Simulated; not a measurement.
# Energy ranking of As₂Ru structures

The calculation used an electronic-structure code, DFT PBE, scalar-relativistic, plane waves, PAW. All cells share a 420 eV cutoff and Γ-centred k meshes spaced at most 0.3 Å⁻¹ (0.19 for metals, 2π included).

These are static lattice energies at zero pressure. The comparison covers the computed candidates alone. The k mesh leaves about 4 meV/atom of noise in metals. No dispersion correction is applied, so the spacing between layers, chains or molecules is poorly fixed, and with it the volume and density (As2Ru I4/mmm). No run is spin-polarised.

| # | started from | space group | atoms | V (Å³/atom) | ΔE (meV/atom) | gap on mesh (eV) |
| --- | --- | --- | --- | --- | --- | --- |
| 1 | database cell | Pnnm (No. 58) | 6 | 17.2 | 0 | 0.45 |
| 2 | sites of a reported Ti2Pd cell | I4/mmm (No. 139) | 3 | 17.7 | 315 | 0.00 |
| 3 | MoSi2 (C11b) type | I4/mmm (No. 139) | 3 | 16.2 | 609 | 0.00 |
| 4 | sites of a reported TbCd2 cell | P6/mmm (No. 191) | 3 | 16.6 | 1070 | 0.00 |
| 5 | cubic Laves (C15) type | Fd-3m (No. 227) | 6 | 17.2 | 1368 | 0.00 |

The lowest structure: Space group Pnnm (No. 58), orthorhombic, a = 5.483 Å, b = 6.239 Å, c = 3.010 Å. As has 3 Ru at 2.46–2.50 Å and 1 As at 2.52 Å; around Ru lie 6 As at 2.46–2.50 Å and 2 Ru at 3.01 Å. Its energy against the elements is -0.382 eV/atom. The zero of energy is the lowest elemental structures computed at the same level; no fitted shifts are applied.

```cif
data_structure
_symmetry_space_group_name_H-M 'Pnnm'
_symmetry_Int_Tables_number 58
_cell_length_a 5.4829
_cell_length_b 6.2389
_cell_length_c 3.0102
_cell_angle_alpha 90.000
_cell_angle_beta 90.000
_cell_angle_gamma 90.000
_cell_volume 102.97
loop_
_atom_site_label
_atom_site_type_symbol
_atom_site_symmetry_multiplicity
_atom_site_Wyckoff_symbol
_atom_site_fract_x
_atom_site_fract_y
_atom_site_fract_z
_atom_site_occupancy
As1 As 4 g 0.17096 0.36541 0.00000 1
Ru1 Ru 2 a 0.00000 0.00000 0.00000 1
```

The second: Space group I4/mmm (No. 139), tetragonal, a = 2.967 Å, c = 12.040 Å. As is coordinated by 4 Ru at 2.63 Å and 4 As at 2.97 Å (next As at 3.18 Å); Ru is coordinated by 8 As at 2.63 Å and 4 Ru at 2.97 Å.

Run times: 10 of the runs behind this (inputs of 2 to 6 atoms) took 3.1 s to 4.4 min of wall time each (median 66 s), on 1 to 4 threads of Arm Neoverse V1 or Arm Neoverse V2 (where recorded). Launch command of the longest: `dft run input.yaml --threads 1 --pin off --max-ram 2560MiB --backend cpu --events-out ev --progress --plain --runs-dir out`. Some hosts were shared, so the times are rough. The program was a development build.
